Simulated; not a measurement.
Free-standing chains of the atoms of ScS, named by their start (strip: triangular double chain, ladder: square double chain); atoms and period are relaxed, and energies count from relaxed bulk ScS (Fm-3m, 17.05 Å³/atom, gap on the mesh 0.00 eV).

Level of theory: DFT PBEsol, scalar-relativistic, plane waves, PAW.

Cutoff 420 eV, Gaussian smearing of 0.05 eV, energies at zero smearing, symmetry of each start kept, collinear spin where a moment is listed.

```csv
start,atoms,k mesh,excess energy (eV per host atom),period (Å),gap on the mesh (eV),size of the moment (μB per cell),highest filled level or Fermi level under vacuum (eV)
linear chain,2,1×1×14,2.011,4.684,0.23,1.00,-
dimerised chain,2,1×1×14,2.011,4.685,0.23,1.00,-
zigzag chain,2,1×1×16,1.943,4.160,0.21,1.00,-
ladder chain,4,1×1×14,1.182,4.767,0,1.00,3.03
strip chain*,2,1×1×26,1.913,3.626,0.39,1.00,-
```

* ends far from its start.

Each run keeps its start's symmetry and one magnetic start, so lower states can exist. Rows stand on unlike meshes and boxes, so starts that end alike can differ by a few hundredths of an eV per atom.

Cost: 5 runs of about 19 core-minutes in all, on Intel Xeon Platinum 8259CL (Skylake/Cascade Lake) (shared hosts).